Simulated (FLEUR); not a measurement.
# GdSe (Fm-3m) in FLEUR: single point with HSE06

Aim: the single point of GdSe with HSE06.

All numbers are computed with FLEUR MaX-R8.1 (patched build s14); they aren't measurements. Logs are shortened: lines on timing, memory, paths and dates and some standing lists are left out, and cuts for length are marked.

**1. The structure**

It takes space group Fm-3m (No. 225, cubic). The conventional cell has a = 5.771 Å, b = 5.771 Å, c = 5.771 Å, α = 90.00°, β = 90.00°, γ = 90.00°. Gd (site symmetry m-3m) is surrounded by 6 Se at 2.89 Å. Se (site symmetry m-3m) has 6 Gd at 2.89 Å as nearest neighbours.

**2. Single point, HSE06, collinear spin, ferromagnetic start**

The input, inp.xml:

```xml
<?xml version="1.0" encoding="UTF-8" standalone="no"?>
<fleurInput fleurInputVersion="0.39">
   <comment>
      GdSe                                                                                                
   </comment>
   <calculationSetup>
      <cutoffs Kmax="4.22" Gmax="13.1" GmaxXC="13.1" numbands="45"/>
      <scfLoop itmax="30" minDistance="0.0001" maxIterBroyd="15" imix="Anderson" alpha="0.05" precondParam="0.0" spinf="2.0"/>
      <coreElectrons ctail="T" frcor="F" kcrel="0" coretail_lmax="0"/>
      <xcFunctional name="hse" relativisticCorrections="F"/>
      <magnetism jspins="2"/>
      <prodBasis gcutm="3.0" bands="41" tolerance="0.0001" lexp="16" ewaldlambda="3"/>
      <soc l_soc="F" theta="0.0" phi="0.0" spav="F"/>
      <expertModes spex="0" secvar="F"/>
      <geometryOptimization l_f="F" forcealpha="1.0" forcemix="BFGS" epsdisp="0.00001" epsforce="0.00001"/>
      <ldaU l_linMix="F" mixParam="0.05" spinf="1.0"/>
   </calculationSetup>
   <cell>
      <bzIntegration valenceElectrons="34.0" mode="hist" fermiSmearingEnergy="0.00183747">
         <kPointListSelection listName="default-1"/>
         <!-- k-points included here -->
         <xi:include xmlns:xi="http://www.w3.org/2001/XInclude" href="kpts.xml"> </xi:include>
      </bzIntegration>
      <!-- symmetry operations included here -->
      <xi:include xmlns:xi="http://www.w3.org/2001/XInclude" href="sym.xml"> </xi:include>
      <bulkLattice scale="1.0">
         <bravaisMatrix>
            <row-1>    0.0000000000000000     5.4528047325332993     5.4528047325332993</row-1>
            <row-2>    5.4528047325332993     0.0000000000000000     5.4528047325332993</row-2>
            <row-3>    5.4528047325332993     5.4528047325332993     0.0000000000000000</row-3>
         </bravaisMatrix>
      </bulkLattice>
   </cell>
   <atomSpecies>
      <species name="Gadolinium7.000" element="Gd" atomicNumber="64">
         <mtSphere radius="2.66" gridPoints="879" logIncrement="0.015"/>
[... 16 lines left out ...]
      </species>
      <species name="Selenium (Se)" element="Se" atomicNumber="34">
         <mtSphere radius="2.32" gridPoints="767" logIncrement="0.016"/>
         <atomicCutoffs lmax="9" lnonsphr="9"/>
         <electronConfig flipSpins="F">
            <coreConfig>(1s1/2) (2s1/2) (2p1/2) (2p3/2) (3s1/2) (3p1/2) (3p3/2)</coreConfig>
            <valenceConfig>(3d3/2) (3d5/2) (4s1/2) (4p1/2) (4p3/2)</valenceConfig>
            <stateOccupation state="(4p1/2)" spinUp="0.666667" spinDown="0.666667"/>
            <stateOccupation state="(4p3/2)" spinUp="1.333333" spinDown="1.333333"/>
         </electronConfig>
         <energyParameters s="4" p="4" d="4" f="4"/>
         <prodBasis lcutm="4" lcutwf="9" select="4 0 4 2"/>
         <lo type="SCLO" l="2" n="3" eDeriv="0"/>
         <lo type="SCLO" l="0" n="4" eDeriv="2"/>
         <lo type="SCLO" l="1" n="4" eDeriv="2"/>
         <lo type="SCLO" l="3" n="4" eDeriv="2"/>
      </species>
   </atomSpecies>
   <atomGroups>
      <atomGroup species="Gadolinium7.000">
         <relPos label="                   1">.0000000000 .0000000000 .0000000000</relPos>
         <force calculate="T" relaxXYZ="TTT"/>
      </atomGroup>
      <atomGroup species="Selenium (Se)">
         <relPos label="                   2">1.000/2.000 1.000/2.000 1.000/2.000</relPos>
         <force calculate="T" relaxXYZ="TTT"/>
      </atomGroup>
   </atomGroups>
   <output dos="F" band="F" slice="F">
      <checks vchk="F" cdinf="F"/>
      <bandDOS minEnergy="-.5*Htr" maxEnergy="0.5*Htr" sigma="0.015" storeEVData="T"/>
      <vacuumDOS vacdos="F" integ="F" star="F" nstars="0" locx1="0.0" locy1="0.0" locx2="0.0" locy2="0.0" nstm="0" tworkf="0.0"/>
      <unfoldingBand unfoldBand="F" supercellX="1" supercellY="1" supercellZ="1"/>
      <plotting iplot="0" polar="F">
         <plot TwoD="T" vec1="  1.0  0.0  0.0" vec2="  0.0  1.0  0.0" vec3="  0.0  0.0  1.0" zero="  0.0  0.0  0.0" file="plot"/>
      </plotting>
      <chargeDensitySlicing numkpt="0" minEigenval="0.0" maxEigenval="0.0" nnne="0" pallst="F"/>
      <specialOutput eonly="F"/>
      <magneticCircularDichroism mcd="F" energyLo="-10.0" energyUp="0.0"/>
   </output>
  <!-- We include the file relax.xml here to enable relaxations (see documentation) -->
  <xi:include xmlns:xi="http://www.w3.org/2001/XInclude" href="relax.xml"> <xi:fallback/> </xi:include>
</fleurInput>
```

The input, crystal.txt:

```
GdSe
&input cartesian=F /
0.0000000000  2.8855000000  2.8855000000
2.8855000000  0.0000000000  2.8855000000
2.8855000000  2.8855000000  0.0000000000
1.8897261246
1.0 1.0 1.0

2
64 0.0000000000  0.0000000000  0.0000000000 : 7.000
34 0.5000000000  0.5000000000  0.5000000000

&kpt div1=4 div2=4 div3=4 gamma=T /
```

Potentials or basis: all-electron, FLAPW.

The run is started by

```console
$ inpgen -f crystal.txt -profile fastHighL; OMP_NUM_THREADS=2 fleur -warn_only
```

Log:

```text
Welcome to FLEUR        (www.flapw.de)
      MaX-Release 8.1          (www.max-centre.eu)
************FLEUR-Warning*****************
Error occurred in subroutine: check_input_switches
*****************************************
************FLEUR-Warning*****************
Error message: Hybrid calculations should always use HDF5
*****************************************
 bands (prodBasis in inp.xml) is read and not used: the non-local exchange is built in the LAPW basis itself, without a cut in the bands.

 ========== k-point set info ==========
 Selected k-point list: default-1
 k-point list type: mesh
 4 x 4 x 4
 Number of k points: 8

 ------------Calculation Setup---------------------------
 Number of OMP-threads    :            2
 Number of basis functions:          485
 Approximate size of matrices (H+S) per k-point:         0.004 GB
 --------------------------------------------------------
 Iteration:           1  Distance:   14.220327416603785       hyb distance:  -1.0000000000000000
 Iteration:           2  Distance:   13.940594640635419       hyb distance:   14.220327416603785
 Iteration:           3  Distance:   14.307918638253954       hyb distance:   13.940594640635419
 Iteration:           4  Distance:   4.5574039028680247       hyb distance:   14.307918638253954
 Iteration:           5  Distance:   2.6407266958672824       hyb distance:   4.5574039028680247
 Iteration:           6  Distance:   1.8926956375439237       hyb distance:   2.6407266958672824
 Iteration:           7  Distance:   1.6617629541768715       hyb distance:   1.8926956375439237
 Iteration:           8  Distance:   1.5099375591275350       hyb distance:   1.6617629541768715
 Iteration:           9  Distance:  0.38198632881936700       hyb distance:   1.5099375591275350
 Iteration:          10  Distance:  0.18343700485400372       hyb distance:  0.38198632881936700

[... 71 further cycles ...]
 Iteration:           0  Distance:   5.7637341174956839E-004  hyb distance:   8.1600442162115927E-004
 Iteration:           1  Distance:   5.1682645652170668E-004  hyb distance:   5.7637341174956839E-004
 Iteration:           2  Distance:   2.0819408805823530E-004  hyb distance:   5.1682645652170668E-004
 Iteration:           3  Distance:   4.0096015780333363E-005  hyb distance:   2.0819408805823530E-004
 Iteration:           4  Distance:   2.6664937715216837E-004  hyb distance:   4.0096015780333363E-005
 iterHF =    8
 start of coulomb calculation
 coulomb pw-loop nk: (1/8)
 coulomb pw-loop nk: (2/8)
 coulomb pw-loop nk: (3/8)
 coulomb pw-loop nk: (4/8)
 coulomb pw-loop nk: (5/8)
 coulomb pw-loop nk: (6/8)
 coulomb pw-loop nk: (7/8)
 coulomb pw-loop nk: (8/8)
 kpoint=            1
 calculate new HF matrix
 exchange_valence_hf
 core exchange calculation
 Screening parameter:   0.11000000000000000
 kpoint=            2
 exchange_valence_hf
 core exchange calculation
 Screening parameter:   0.11000000000000000
 kpoint=            3
 exchange_valence_hf
 core exchange calculation
 Screening parameter:   0.11000000000000000
 kpoint=            4
 exchange_valence_hf
 core exchange calculation
 Screening parameter:   0.11000000000000000
 kpoint=            5
 exchange_valence_hf
 core exchange calculation
 Screening parameter:   0.11000000000000000
 kpoint=            6
 exchange_valence_hf
 core exchange calculation
 Screening parameter:   0.11000000000000000
 kpoint=            7
 exchange_valence_hf
 core exchange calculation
 Screening parameter:   0.11000000000000000
 kpoint=            8
 exchange_valence_hf
 core exchange calculation
 Screening parameter:   0.11000000000000000
 kpoint=            1
 calculate new HF matrix
 exchange_valence_hf
 core exchange calculation
 Screening parameter:   0.11000000000000000
 kpoint=            2
 exchange_valence_hf
 core exchange calculation
 Screening parameter:   0.11000000000000000
 kpoint=            3
 exchange_valence_hf
 core exchange calculation
 Screening parameter:   0.11000000000000000
 kpoint=            4
 exchange_valence_hf
 core exchange calculation
 Screening parameter:   0.11000000000000000
 kpoint=            5
 exchange_valence_hf
 core exchange calculation
 Screening parameter:   0.11000000000000000
 kpoint=            6
 exchange_valence_hf
 core exchange calculation
 Screening parameter:   0.11000000000000000
 kpoint=            7
 exchange_valence_hf
 core exchange calculation
 Screening parameter:   0.11000000000000000
 kpoint=            8
 exchange_valence_hf
 core exchange calculation
 Screening parameter:   0.11000000000000000
 Reset of history
 Iteration:           0  Distance:   1.5942170383769747E-004  hyb distance:   2.6664937715216837E-004
 Iteration:           1  Distance:   1.4319646564756212E-004  hyb distance:   1.5942170383769747E-004
 Iteration:           2  Distance:   5.8039335945809716E-005  hyb distance:   1.4319646564756212E-004
 Iteration:           3  Distance:   3.8919473616781330E-005  hyb distance:   5.8039335945809716E-005
 iterHF =    9
 start of coulomb calculation
 coulomb pw-loop nk: (1/8)
 coulomb pw-loop nk: (2/8)
 coulomb pw-loop nk: (3/8)
 coulomb pw-loop nk: (4/8)
 coulomb pw-loop nk: (5/8)
 coulomb pw-loop nk: (6/8)
 coulomb pw-loop nk: (7/8)
 coulomb pw-loop nk: (8/8)
 kpoint=            1
 calculate new HF matrix
 exchange_valence_hf
 core exchange calculation
 Screening parameter:   0.11000000000000000
 kpoint=            2
 exchange_valence_hf
 core exchange calculation
 Screening parameter:   0.11000000000000000
 kpoint=            3
 exchange_valence_hf
 core exchange calculation
 Screening parameter:   0.11000000000000000
 kpoint=            4
 exchange_valence_hf
 core exchange calculation
 Screening parameter:   0.11000000000000000
 kpoint=            5
 exchange_valence_hf
 core exchange calculation
 Screening parameter:   0.11000000000000000
 kpoint=            6
 exchange_valence_hf
 core exchange calculation
 Screening parameter:   0.11000000000000000
 kpoint=            7
 exchange_valence_hf
 core exchange calculation
 Screening parameter:   0.11000000000000000
 kpoint=            8
 exchange_valence_hf
 core exchange calculation
 Screening parameter:   0.11000000000000000
 kpoint=            1
 calculate new HF matrix
 exchange_valence_hf
 core exchange calculation
 Screening parameter:   0.11000000000000000
 kpoint=            2
 exchange_valence_hf
 core exchange calculation
 Screening parameter:   0.11000000000000000
 kpoint=            3
 exchange_valence_hf
 core exchange calculation
 Screening parameter:   0.11000000000000000
 kpoint=            4
 exchange_valence_hf
 core exchange calculation
 Screening parameter:   0.11000000000000000
 kpoint=            5
 exchange_valence_hf
 core exchange calculation
 Screening parameter:   0.11000000000000000
 kpoint=            6
 exchange_valence_hf
 core exchange calculation
 Screening parameter:   0.11000000000000000
 kpoint=            7
 exchange_valence_hf
 core exchange calculation
 Screening parameter:   0.11000000000000000
 kpoint=            8
 exchange_valence_hf
 core exchange calculation
 Screening parameter:   0.11000000000000000
 Reset of history
 Iteration:           0  Distance:   8.2737579685986408E-006  hyb distance:   3.8919473616781330E-005

 ********************************************************************
 Run finished successfully
 Stop message:
   all done
 ********************************************************************
```

Run time: 36 min. Hardware: 2 threads of Intel Xeon Platinum 8375C at 2.90GHz (Ice Lake), shared host; peak memory 0.35 GiB.

What came out:

```yaml
Free_energy: -373085.5129 eV
Band_gap_on_the_k_mesh: none (metal or under the smearing width)
Net_moment: 7.12 μB per cell
Site_moments: Gd +7.07; Se -0.04 μB
Valence_electrons_inside_the_program's_atomic_spheres: Gd 15.74; Se 14.43 (radii Gd 2.66, Se 2.32 bohr)
```

Levels at points of the mesh, in eV from the Fermi level:
Spin up:
```csv
k point,band 16,band 17,band 18,band 19,band 20,band 21,band 22,band 23,band 24,band 25
"(0.00, 0.00, 0.00)",-8.58,-8.58,-3.22,-3.22,-3.22,-0.21,-0.21,-0.21,0.82,0.82
"(0.00, 0.00, 0.50)",-8.58,-8.57,-7.73,-5.61,-5.61,2.27,2.77,2.77,2.82,6.50
"(0.00, 0.50, 0.50)",-8.61,-8.59,-5.95,-4.18,-4.18,-2.55,2.10,3.01,3.86,3.86
```
Spin down:
```tsv
k point	band 9	band 10	band 11	band 12	band 13	band 14	band 15	band 16	band 17	band 18
(0.00, 0.00, 0.00)	-22.98	-16.68	-3.63	-3.63	-3.63	0.55	0.55	0.55	1.44	1.57
(0.00, 0.00, 0.50)	-23.00	-15.25	-7.53	-5.48	-5.48	1.66	2.67	2.67	2.95	2.95
(0.00, 0.50, 0.50)	-23.13	-16.10	-5.66	-4.29	-4.29	-1.99	2.82	2.86	2.94	2.94
```

Core levels (eV from the Fermi level):
```csv
atom,levels
1 Gd,"1s1/2 -50046.5, 2s1/2 -8254.2, 2p1/2 -7836.8, 2p3/2 -7140.9, 3s1/2 -1826.4, 3p1/2 -1645.5, 3p3/2 -1502.9, 4s1/2 -365.9, 3d3/2 -1190.8, 3d5/2 -1159.7, 4p1/2 -295.6, 4p3/2 -263.8, 4d3/2 -148.0, 4d5/2 -142.3"
2 Se,"1s1/2 -12496.2, 2s1/2 -1601.7, 2p1/2 -1436.3, 2p3/2 -1394.6, 3s1/2 -208.8, 3p1/2 -152.3, 3p3/2 -146.4"
```

Caveat: the k mesh is coarse (spacing up to 0.47 Å⁻¹), so the values aren't converged, least of all with exact exchange; core states are solved in the semilocal potential; spin-orbit coupling is left out, which moves the levels of the heavy elements; a cell with one magnetic atom can't hold antiferromagnetic order, which such compounds often take. The state reached can hang on the start; a lower one may exist.
